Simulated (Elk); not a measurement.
# TePb: eigenvalues along the path

```yaml
crystal:
  lattice:
    - [0.00000, 3.27090, 3.27090]
    - [3.27090, 0.00000, 3.27090]
    - [3.27090, 3.27090, 0.00000]
  atoms:
    - { symbol: Te, position: [0.00000, 0.00000, 0.00000] }
    - { symbol: Pb, position: [0.50000, 0.50000, 0.50000] }
```

Atoms are numbered in the order listed.

Structure from Materials Project entry mp-19717 (possibly hypothetical), not relaxed further.

No spin–orbit coupling, which matters for the heavy atoms here.

Theory: DFT, PBE, all-electron APW+lo, Dirac cores, scalar-relativistic bands (Elk 11.2.3 with local patches).

Sampling and basis: a Γ-centred 6×6×6 k mesh, Fermi–Dirac smearing of 0.0272 eV, R·Kmax = 8 on the mean sphere radius, lmax = 10, no spin polarisation; no run of a second program bears this one out, and levels, gaps and moments can depend on Elk's basis and start.

Path points, in fractions of the reciprocal vectors: Γ (0.000, 0.000, 0.000), X (0.500, 0.000, 0.500), U (0.625, 0.250, 0.625), K (0.375, 0.375, 0.750), L (0.500, 0.500, 0.500), W (0.500, 0.250, 0.750). Levels in eV from the valence-band top; bands 6 to 25, counted from the lowest band of the run. The gap is 0.80 eV, direct at L (0.5, 0.5, 0.5).

```
# k(1/Å) point b6 b7 b8 b9 b10 b11 b12 b13 b14 b15 b16 b17 b18 b19 b20 b21 b22 b23 b24 b25
0.000 Γ -16.61 -16.61 -16.61 -16.61 -16.61 -11.72 -5.69 -1.21 -1.21 -1.21 4.04 4.04 4.04 5.91 5.91 5.91 7.48 7.57 8.05 8.05
0.046 - -16.61 -16.61 -16.61 -16.61 -16.61 -11.72 -5.71 -1.22 -1.22 -1.18 3.93 4.04 4.04 5.86 5.94 5.94 7.52 7.63 8.05 8.13
0.091 - -16.61 -16.61 -16.61 -16.61 -16.61 -11.70 -5.76 -1.25 -1.25 -1.08 3.64 4.04 4.04 5.73 6.03 6.03 7.61 7.80 8.07 8.42
0.137 - -16.61 -16.61 -16.61 -16.61 -16.61 -11.67 -5.85 -1.30 -1.30 -0.92 3.24 4.04 4.04 5.56 6.18 6.18 7.68 8.05 8.10 8.89
0.183 - -16.62 -16.61 -16.61 -16.61 -16.61 -11.63 -5.97 -1.36 -1.36 -0.73 2.80 4.05 4.05 5.37 6.38 6.38 7.75 8.14 8.35 9.46
0.229 - -16.62 -16.61 -16.61 -16.60 -16.60 -11.57 -6.10 -1.44 -1.44 -0.52 2.36 4.07 4.07 5.17 6.62 6.62 7.82 8.20 8.69 10.11
0.274 - -16.62 -16.61 -16.61 -16.60 -16.60 -11.50 -6.23 -1.52 -1.52 -0.35 2.00 4.11 4.11 4.98 6.90 6.90 7.90 8.26 9.05 10.80
0.320 - -16.62 -16.61 -16.61 -16.60 -16.60 -11.43 -6.37 -1.62 -1.62 -0.29 1.79 4.16 4.16 4.79 7.21 7.21 7.99 8.34 9.44 11.52
0.366 - -16.63 -16.61 -16.61 -16.60 -16.60 -11.34 -6.51 -1.72 -1.72 -0.41 1.80 4.23 4.23 4.61 7.55 7.55 8.09 8.43 9.85 12.25
0.412 - -16.63 -16.61 -16.61 -16.60 -16.60 -11.24 -6.64 -1.82 -1.82 -0.70 2.01 4.30 4.30 4.44 7.92 7.92 8.21 8.54 10.29 12.97
0.457 - -16.63 -16.61 -16.61 -16.60 -16.60 -11.14 -6.76 -1.93 -1.93 -1.07 2.35 4.29 4.40 4.40 8.31 8.31 8.34 8.65 10.74 13.63
0.503 - -16.64 -16.61 -16.61 -16.60 -16.60 -11.02 -6.87 -2.03 -2.03 -1.48 2.77 4.15 4.50 4.50 8.49 8.71 8.71 8.78 11.20 14.02
0.549 - -16.64 -16.61 -16.61 -16.60 -16.60 -10.91 -6.97 -2.12 -2.12 -1.90 3.22 4.02 4.61 4.61 8.65 8.91 9.14 9.14 11.69 13.94
0.595 - -16.65 -16.61 -16.61 -16.59 -16.59 -10.79 -7.05 -2.31 -2.22 -2.22 3.69 3.90 4.72 4.72 8.83 9.06 9.57 9.57 12.19 13.62
0.640 - -16.65 -16.61 -16.61 -16.59 -16.59 -10.67 -7.12 -2.69 -2.30 -2.30 3.80 4.18 4.84 4.84 9.03 9.22 10.02 10.02 12.71 13.25
0.686 - -16.65 -16.61 -16.61 -16.59 -16.59 -10.56 -7.17 -3.05 -2.37 -2.37 3.71 4.66 4.95 4.95 9.24 9.38 10.46 10.46 12.88 13.25
0.732 - -16.66 -16.61 -16.61 -16.59 -16.59 -10.45 -7.21 -3.38 -2.44 -2.44 3.63 5.06 5.06 5.13 9.48 9.55 10.88 10.88 12.52 12.94
0.778 - -16.66 -16.62 -16.60 -16.59 -16.59 -10.36 -7.23 -3.66 -2.49 -2.49 3.57 5.15 5.15 5.56 9.72 9.74 11.25 11.25 12.18 12.63
0.823 - -16.66 -16.62 -16.60 -16.59 -16.59 -10.28 -7.24 -3.89 -2.54 -2.54 3.52 5.24 5.24 5.94 9.89 10.01 11.52 11.52 11.87 12.36
0.869 - -16.67 -16.62 -16.60 -16.59 -16.59 -10.22 -7.24 -4.07 -2.57 -2.57 3.49 5.30 5.30 6.24 10.03 10.30 11.58 11.66 11.66 12.14
0.915 - -16.67 -16.62 -16.60 -16.59 -16.59 -10.18 -7.24 -4.18 -2.59 -2.59 3.47 5.34 5.34 6.44 10.14 10.59 11.31 11.71 11.71 11.99
0.960 X -16.67 -16.62 -16.60 -16.59 -16.59 -10.17 -7.24 -4.21 -2.59 -2.59 3.46 5.35 5.35 6.50 10.17 10.76 11.15 11.72 11.72 11.93
1.003 - -16.67 -16.62 -16.60 -16.59 -16.59 -10.17 -7.25 -4.21 -2.58 -2.58 3.48 5.31 5.32 6.49 10.22 10.81 10.99 11.45 11.88 12.21
1.045 - -16.67 -16.62 -16.61 -16.59 -16.59 -10.16 -7.29 -4.19 -2.56 -2.54 3.54 5.20 5.23 6.46 10.36 10.70 10.94 11.11 12.18 12.57
1.088 - -16.66 -16.61 -16.61 -16.59 -16.59 -10.15 -7.35 -4.16 -2.52 -2.49 3.63 5.03 5.10 6.39 10.39 10.58 10.77 11.14 12.49 12.54
1.130 - -16.66 -16.61 -16.61 -16.59 -16.59 -10.13 -7.43 -4.12 -2.47 -2.41 3.74 4.82 4.95 6.31 10.08 10.44 10.86 11.37 12.32 12.79
1.173 - -16.66 -16.61 -16.61 -16.59 -16.59 -10.12 -7.53 -4.07 -2.40 -2.31 3.84 4.57 4.83 6.21 9.77 10.11 11.19 11.53 12.23 13.07
1.215 - -16.66 -16.61 -16.61 -16.59 -16.59 -10.10 -7.63 -4.01 -2.32 -2.20 3.85 4.30 4.82 6.09 9.47 9.80 11.47 11.56 12.39 13.31
1.258 - -16.66 -16.61 -16.61 -16.59 -16.59 -10.09 -7.74 -3.93 -2.22 -2.07 3.74 4.02 4.95 5.96 9.17 9.51 11.27 11.95 12.72 13.51
1.300 U -16.65 -16.61 -16.61 -16.59 -16.59 -10.08 -7.83 -3.85 -2.11 -1.93 3.55 3.74 5.20 5.82 8.88 9.22 11.03 12.36 13.06 13.68
1.345 - -16.65 -16.61 -16.61 -16.59 -16.59 -10.08 -7.86 -3.81 -2.25 -1.71 3.26 3.85 5.33 5.76 8.60 9.34 10.98 12.35 13.29 13.62
1.391 - -16.65 -16.61 -16.61 -16.59 -16.59 -10.08 -7.89 -3.75 -2.44 -1.40 2.87 4.04 5.51 5.66 8.23 9.58 10.95 12.19 13.37 13.60
1.436 - -16.65 -16.62 -16.61 -16.60 -16.59 -10.08 -7.91 -3.67 -2.64 -1.09 2.48 4.23 5.53 5.73 7.87 9.85 10.94 12.01 13.04 13.78
1.481 - -16.65 -16.62 -16.60 -16.60 -16.59 -10.08 -7.93 -3.57 -2.83 -0.78 2.12 4.43 5.38 5.98 7.51 10.12 10.95 11.84 12.72 13.81
1.526 - -16.65 -16.62 -16.60 -16.60 -16.59 -10.08 -7.95 -3.46 -3.00 -0.52 1.82 4.62 5.22 6.25 7.18 10.39 10.92 11.70 12.46 13.82
1.571 - -16.65 -16.62 -16.60 -16.60 -16.59 -10.08 -7.95 -3.33 -3.16 -0.36 1.64 4.79 5.05 6.53 6.86 10.64 10.83 11.63 12.30 13.82
1.617 - -16.65 -16.62 -16.60 -16.60 -16.59 -10.08 -7.95 -3.33 -3.16 -0.36 1.64 4.79 5.05 6.53 6.86 10.64 10.83 11.63 12.30 13.82
1.662 - -16.65 -16.62 -16.60 -16.60 -16.59 -10.08 -7.95 -3.46 -3.00 -0.52 1.82 4.62 5.22 6.25 7.18 10.39 10.92 11.70 12.46 13.82
1.707 - -16.65 -16.62 -16.60 -16.60 -16.59 -10.08 -7.93 -3.57 -2.83 -0.78 2.12 4.43 5.38 5.98 7.51 10.12 10.95 11.84 12.72 13.81
1.752 - -16.65 -16.62 -16.61 -16.60 -16.59 -10.08 -7.91 -3.67 -2.64 -1.09 2.48 4.23 5.53 5.73 7.87 9.85 10.94 12.01 13.04 13.78
1.798 - -16.65 -16.61 -16.61 -16.59 -16.59 -10.08 -7.89 -3.75 -2.44 -1.40 2.87 4.04 5.51 5.66 8.23 9.58 10.95 12.19 13.37 13.60
1.843 - -16.65 -16.61 -16.61 -16.59 -16.59 -10.08 -7.86 -3.81 -2.25 -1.71 3.26 3.85 5.33 5.76 8.60 9.34 10.98 12.35 13.29 13.62
1.888 K -16.65 -16.61 -16.61 -16.59 -16.59 -10.08 -7.83 -3.85 -2.11 -1.93 3.55 3.74 5.20 5.82 8.88 9.22 11.03 12.36 13.06 13.68
1.935 - -16.65 -16.62 -16.61 -16.59 -16.59 -10.09 -7.93 -3.74 -1.98 -1.77 3.29 3.43 5.56 5.66 8.57 8.92 10.77 12.81 13.36 13.84
1.981 - -16.65 -16.62 -16.60 -16.59 -16.59 -10.11 -7.99 -3.63 -1.83 -1.60 3.02 3.13 5.49 5.97 8.27 8.64 10.52 13.25 13.42 13.99
2.027 - -16.64 -16.62 -16.60 -16.60 -16.59 -10.15 -8.03 -3.50 -1.67 -1.42 2.74 2.83 5.32 6.42 7.99 8.36 10.27 13.19 13.65 14.14
2.073 - -16.64 -16.62 -16.60 -16.60 -16.59 -10.21 -8.03 -3.37 -1.51 -1.22 2.47 2.56 5.15 6.92 7.71 8.11 10.03 12.76 14.02 14.29
2.120 - -16.64 -16.62 -16.60 -16.60 -16.59 -10.29 -8.00 -3.23 -1.34 -1.03 2.22 2.30 4.98 7.43 7.45 7.87 9.82 12.22 14.35 14.44
2.166 - -16.63 -16.62 -16.60 -16.60 -16.59 -10.40 -7.93 -3.08 -1.16 -0.82 1.97 2.08 4.83 7.20 7.64 7.97 9.62 11.66 14.51 14.65
2.212 - -16.63 -16.62 -16.60 -16.60 -16.60 -10.51 -7.83 -2.92 -1.00 -0.62 1.75 1.88 4.68 6.96 7.43 8.48 9.47 11.08 14.21 14.92
2.259 - -16.63 -16.62 -16.60 -16.60 -16.60 -10.63 -7.71 -2.76 -0.86 -0.43 1.56 1.74 4.55 6.74 7.23 8.84 9.51 10.53 13.64 14.47
2.305 - -16.63 -16.62 -16.60 -16.60 -16.60 -10.76 -7.57 -2.60 -0.75 -0.26 1.42 1.66 4.43 6.53 7.05 8.85 9.75 10.15 13.04 13.85
2.351 - -16.62 -16.62 -16.61 -16.60 -16.60 -10.88 -7.41 -2.43 -0.67 -0.15 1.35 1.64 4.32 6.34 6.88 8.72 9.38 10.52 12.44 13.23
2.398 - -16.62 -16.62 -16.61 -16.60 -16.60 -11.00 -7.24 -2.27 -0.65 -0.11 1.38 1.71 4.23 6.17 6.72 8.57 8.92 10.96 11.85 12.62
2.444 - -16.62 -16.62 -16.61 -16.60 -16.60 -11.12 -7.06 -2.11 -0.67 -0.16 1.52 1.84 4.16 6.02 6.58 8.33 8.57 11.18 11.28 12.02
2.490 - -16.62 -16.62 -16.61 -16.60 -16.60 -11.23 -6.87 -1.96 -0.72 -0.26 1.73 2.03 4.10 5.90 6.45 7.94 8.39 10.73 11.03 11.45
2.536 - -16.62 -16.62 -16.61 -16.60 -16.60 -11.33 -6.68 -1.81 -0.79 -0.39 1.99 2.27 4.07 5.80 6.34 7.55 8.27 10.21 10.63 10.89
2.583 - -16.62 -16.62 -16.61 -16.60 -16.60 -11.42 -6.49 -1.68 -0.87 -0.54 2.29 2.53 4.04 5.73 6.23 7.19 8.17 9.71 10.15 10.36
2.629 - -16.62 -16.61 -16.61 -16.60 -16.60 -11.50 -6.31 -1.56 -0.95 -0.69 2.60 2.81 4.03 5.69 6.15 6.87 8.07 9.25 9.65 9.85
2.675 - -16.62 -16.61 -16.61 -16.60 -16.60 -11.57 -6.14 -1.46 -1.03 -0.83 2.92 3.10 4.03 5.68 6.07 6.60 7.98 8.82 9.18 9.38
2.722 - -16.61 -16.61 -16.61 -16.61 -16.60 -11.62 -5.99 -1.37 -1.09 -0.95 3.24 3.38 4.03 5.71 6.01 6.36 7.90 8.43 8.75 8.96
2.768 - -16.61 -16.61 -16.61 -16.61 -16.61 -11.67 -5.86 -1.30 -1.14 -1.06 3.54 3.63 4.03 5.76 5.97 6.17 7.80 8.09 8.40 8.59
2.814 - -16.61 -16.61 -16.61 -16.61 -16.61 -11.70 -5.77 -1.25 -1.18 -1.14 3.80 3.85 4.04 5.82 5.93 6.03 7.66 7.81 8.18 8.30
2.861 - -16.61 -16.61 -16.61 -16.61 -16.61 -11.72 -5.71 -1.22 -1.20 -1.19 3.97 3.99 4.04 5.88 5.91 5.94 7.53 7.63 8.07 8.11
2.907 Γ -16.61 -16.61 -16.61 -16.61 -16.61 -11.72 -5.69 -1.21 -1.21 -1.21 4.04 4.04 4.04 5.91 5.91 5.91 7.48 7.57 8.05 8.05
2.951 - -16.61 -16.61 -16.61 -16.61 -16.61 -11.72 -5.71 -1.21 -1.21 -1.20 4.00 4.01 4.01 5.89 5.92 5.92 7.53 7.62 8.09 8.09
2.994 - -16.61 -16.61 -16.61 -16.61 -16.61 -11.70 -5.76 -1.20 -1.20 -1.17 3.87 3.92 3.92 5.85 5.96 5.96 7.67 7.79 8.21 8.21
3.038 - -16.61 -16.61 -16.61 -16.61 -16.61 -11.67 -5.85 -1.20 -1.20 -1.12 3.69 3.79 3.79 5.81 6.02 6.02 7.89 8.05 8.40 8.40
3.082 - -16.61 -16.61 -16.61 -16.61 -16.61 -11.63 -5.97 -1.18 -1.18 -1.06 3.47 3.62 3.62 5.77 6.11 6.11 8.17 8.39 8.65 8.65
3.126 - -16.61 -16.61 -16.61 -16.60 -16.60 -11.58 -6.11 -1.17 -1.17 -0.99 3.23 3.43 3.43 5.76 6.22 6.22 8.49 8.78 8.95 8.95
3.170 - -16.62 -16.62 -16.61 -16.60 -16.60 -11.52 -6.27 -1.15 -1.15 -0.91 2.98 3.22 3.22 5.76 6.36 6.36 8.84 9.22 9.29 9.29
3.213 - -16.62 -16.62 -16.61 -16.60 -16.60 -11.45 -6.46 -1.13 -1.13 -0.82 2.74 3.01 3.01 5.81 6.51 6.51 9.21 9.66 9.66 9.69
3.257 - -16.62 -16.62 -16.61 -16.60 -16.60 -11.37 -6.65 -1.10 -1.10 -0.74 2.49 2.80 2.80 5.88 6.69 6.69 9.60 10.06 10.06 10.19
3.301 - -16.62 -16.62 -16.61 -16.60 -16.60 -11.28 -6.85 -1.07 -1.07 -0.65 2.26 2.59 2.59 5.99 6.88 6.88 9.99 10.48 10.48 10.71
3.345 - -16.62 -16.62 -16.61 -16.60 -16.60 -11.18 -7.06 -1.04 -1.04 -0.57 2.03 2.39 2.39 6.13 7.10 7.10 10.36 10.91 10.91 11.24
3.389 - -16.62 -16.62 -16.61 -16.60 -16.60 -11.08 -7.27 -1.00 -1.00 -0.48 1.82 2.20 2.20 6.31 7.33 7.33 10.66 11.35 11.35 11.77
3.432 - -16.62 -16.62 -16.61 -16.60 -16.60 -10.97 -7.48 -0.96 -0.96 -0.40 1.62 2.02 2.02 6.52 7.59 7.59 10.84 11.79 11.79 12.31
3.476 - -16.62 -16.62 -16.61 -16.60 -16.60 -10.85 -7.67 -0.93 -0.93 -0.33 1.44 1.86 1.86 6.76 7.86 7.86 10.85 12.13 12.13 12.85
3.520 - -16.62 -16.62 -16.60 -16.60 -16.60 -10.74 -7.86 -0.89 -0.89 -0.25 1.27 1.72 1.72 7.03 8.14 8.14 10.69 12.10 12.10 13.15
3.564 - -16.62 -16.62 -16.60 -16.59 -16.59 -10.63 -8.03 -0.85 -0.85 -0.18 1.12 1.59 1.59 7.32 8.44 8.44 10.41 11.76 11.76 13.54
3.607 - -16.63 -16.63 -16.60 -16.59 -16.59 -10.53 -8.18 -0.82 -0.82 -0.11 1.00 1.49 1.49 7.63 8.75 8.75 10.07 11.36 11.36 14.02
3.651 - -16.63 -16.63 -16.61 -16.59 -16.59 -10.45 -8.30 -0.80 -0.80 -0.05 0.89 1.42 1.42 7.95 9.05 9.05 9.72 10.99 10.99 14.50
3.695 - -16.63 -16.63 -16.61 -16.59 -16.59 -10.40 -8.37 -0.78 -0.78 -0.01 0.83 1.37 1.37 8.24 9.31 9.31 9.41 10.69 10.69 14.92
3.739 L -16.63 -16.63 -16.61 -16.59 -16.59 -10.38 -8.40 -0.77 -0.77 0.00 0.80 1.36 1.36 8.38 9.26 9.42 9.42 10.56 10.56 15.12
3.784 - -16.63 -16.63 -16.60 -16.59 -16.59 -10.38 -8.39 -0.86 -0.80 -0.08 0.87 1.39 1.48 8.30 9.17 9.41 9.47 10.61 10.68 15.01
3.829 - -16.63 -16.63 -16.61 -16.59 -16.59 -10.37 -8.38 -1.07 -0.89 -0.24 1.01 1.52 1.76 8.12 8.93 9.42 9.57 10.76 10.97 14.75
3.875 - -16.63 -16.62 -16.61 -16.59 -16.59 -10.35 -8.36 -1.34 -1.08 -0.35 1.12 1.78 2.13 7.89 8.62 9.47 9.69 11.01 11.33 14.45
3.920 - -16.63 -16.62 -16.60 -16.60 -16.59 -10.33 -8.33 -1.62 -1.35 -0.40 1.19 2.12 2.53 7.65 8.31 9.54 9.79 11.32 11.70 14.15
3.965 - -16.63 -16.62 -16.60 -16.60 -16.59 -10.30 -8.29 -1.91 -1.65 -0.42 1.25 2.51 2.95 7.41 8.00 9.63 9.89 11.67 12.05 13.85
4.010 - -16.63 -16.62 -16.60 -16.60 -16.59 -10.27 -8.24 -2.19 -1.95 -0.42 1.31 2.92 3.36 7.19 7.71 9.74 10.00 12.04 12.31 13.59
4.056 - -16.64 -16.62 -16.60 -16.60 -16.59 -10.23 -8.19 -2.45 -2.24 -0.41 1.37 3.33 3.76 7.00 7.45 9.88 10.12 12.38 12.42 13.38
4.101 - -16.64 -16.62 -16.60 -16.60 -16.59 -10.19 -8.13 -2.69 -2.51 -0.39 1.43 3.74 4.14 6.84 7.21 10.04 10.25 12.35 12.59 13.36
4.146 - -16.64 -16.62 -16.60 -16.60 -16.59 -10.16 -8.07 -2.90 -2.76 -0.37 1.49 4.13 4.48 6.72 7.01 10.23 10.39 12.16 12.56 13.62
4.192 - -16.64 -16.62 -16.60 -16.60 -16.59 -10.12 -8.02 -3.09 -2.98 -0.35 1.54 4.48 4.76 6.65 6.86 10.44 10.55 11.92 12.43 14.00
4.237 - -16.65 -16.62 -16.60 -16.60 -16.59 -10.09 -7.97 -3.24 -3.17 -0.34 1.60 4.77 4.97 6.63 6.77 10.68 10.71 11.68 12.31 13.94
4.282 - -16.65 -16.62 -16.60 -16.60 -16.59 -10.06 -7.92 -3.37 -3.33 -0.32 1.64 4.99 5.11 6.67 6.73 10.86 10.95 11.46 12.23 13.44
4.327 - -16.65 -16.62 -16.60 -16.60 -16.59 -10.04 -7.89 -3.46 -3.44 -0.31 1.68 5.13 5.18 6.72 6.75 10.98 11.22 11.31 12.20 12.94
4.373 - -16.65 -16.62 -16.60 -16.60 -16.59 -10.03 -7.86 -3.51 -3.51 -0.30 1.70 5.20 5.21 6.77 6.78 11.06 11.15 11.58 12.21 12.50
4.418 W -16.65 -16.62 -16.60 -16.60 -16.59 -10.02 -7.86 -3.53 -3.53 -0.30 1.71 5.22 5.22 6.79 6.79 11.08 11.11 11.82 12.22 12.22
4.462 - -16.65 -16.62 -16.60 -16.60 -16.59 -10.03 -7.84 -3.64 -3.42 -0.40 1.82 5.01 5.42 6.51 7.11 10.98 11.22 11.82 12.09 12.35
4.505 - -16.65 -16.61 -16.60 -16.60 -16.59 -10.04 -7.81 -3.74 -3.30 -0.63 2.11 4.80 5.60 6.26 7.47 10.88 11.36 11.81 11.98 12.50
4.549 - -16.65 -16.61 -16.61 -16.59 -16.59 -10.05 -7.76 -3.83 -3.19 -0.93 2.49 4.57 5.77 6.05 7.85 10.78 11.50 11.80 11.88 12.65
4.593 - -16.66 -16.61 -16.61 -16.59 -16.59 -10.07 -7.69 -3.92 -3.07 -1.25 2.93 4.36 5.87 5.93 8.26 10.70 11.65 11.79 11.79 12.80
4.636 - -16.66 -16.61 -16.61 -16.59 -16.59 -10.09 -7.61 -4.00 -2.96 -1.56 3.39 4.15 5.73 6.07 8.69 10.62 11.72 11.78 11.79 12.95
4.680 - -16.66 -16.61 -16.61 -16.59 -16.59 -10.11 -7.52 -4.06 -2.86 -1.85 3.85 3.95 5.61 6.20 9.14 10.55 11.66 11.76 11.86 12.64
4.723 - -16.66 -16.61 -16.61 -16.59 -16.59 -10.13 -7.43 -4.12 -2.77 -2.10 3.79 4.29 5.51 6.30 9.60 10.48 11.61 11.67 11.75 12.49
4.767 - -16.66 -16.61 -16.61 -16.59 -16.59 -10.15 -7.35 -4.16 -2.70 -2.31 3.65 4.70 5.44 6.39 10.07 10.41 11.30 11.57 11.74 12.61
4.811 - -16.67 -16.62 -16.61 -16.59 -16.59 -10.16 -7.29 -4.19 -2.64 -2.46 3.55 5.04 5.39 6.45 10.32 10.54 10.99 11.56 11.73 12.73
4.854 - -16.67 -16.62 -16.60 -16.59 -16.59 -10.17 -7.25 -4.21 -2.60 -2.56 3.48 5.27 5.36 6.49 10.22 10.81 10.95 11.60 11.73 12.26
4.898 X -16.67 -16.62 -16.60 -16.59 -16.59 -10.17 -7.24 -4.21 -2.59 -2.59 3.46 5.35 5.35 6.50 10.17 10.76 11.15 11.72 11.72 11.93
```

Time and hardware: the Elk run behind this (2 atoms in its input) took 59 s (wall time) on one thread (processor not recorded). Launch command: `OMP_NUM_THREADS=1 elk`.
